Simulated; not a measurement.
Write the native input for the program that does the following.

```
Task                : single point
Functional          : PBEsol
Potentials or basis : built-in PAW
Cutoff              : 420 eV (not typed: the program's choice for these potentials)
k mesh              : 8 × 8 × 4
Occupations         : fermi-dirac, width 0.05 eV
Spin                : collinear spin, ferromagnetic start
Starting moments    : [0.0, 0.0, 4.5] μB
```

Crystal: CrBr2.

```xyz
3
Lattice="3.7447 -1.8311 0.0000 3.7447 1.8311 0.0000 -0.7268 0.0000 6.4659" Properties=species:S:1:pos:R:3 pbc="T T T"
Br    2.0956    0.0000    4.9579
Br    4.6669    0.0000    1.5080
Cr    0.0000    0.0000    0.0000
```

The cell is a database's computed one.

The input as run:

input.yaml

```yaml
crystal:
  lattice:
    - [3.744669, -1.831055, 0.0]
    - [3.744669, 1.831055, 0.0]
    - [-0.726847, 0.0, 6.465946]
  atoms:
    - { symbol: Br, position: [0.354226, 0.354226, 0.766772] }
    - { symbol: Br, position: [0.645774, 0.645774, 0.233228] }
    - { symbol: Cr, position: [0.0, 0.0, 0.0], spin: 4.5 }
hamiltonian:
  xc: pbesol
  pseudopotentials: { kind: paw }
magnetization:
  spin_polarized: true
kpoints:
  mp_grid: { grid: [8, 8, 4] }
scf:
  occupations: { method: fermi_dirac, width: 0.05 }
output:
  forces: true
  stress: true
  eigenvalues: true
```

Potentials or basis: built-in PAW.

Launch:

```sh
$ dft run input.yaml --threads 2 --pin off --max-ram 5632MiB --backend cpu --events-out ev --progress --plain --runs-dir out
```

It gave:

* Pressure: -2.4 GPa
* Largest force: 0.395 eV/Å
* Band gap on the k mesh: 0.40 eV, indirect (least direct gap 0.61 eV)
* Net moment: 4.00 μB per cell
* Absolute moment: 4.21 μB per cell
* Site moments: Br -0.02; Cr +3.50 μB

Caveat: this functional lacks dispersion, which binds the layers, so the pressure and a relaxed spacing across them are unreliable; the PAW data sets come from PBE, with cores solved anew for the run's functional, which leaves a small shift of forces and pressure.

Run time: 8.3 s on 2 threads of Arm Neoverse V2 (shared host), peak memory 0.5 GiB.
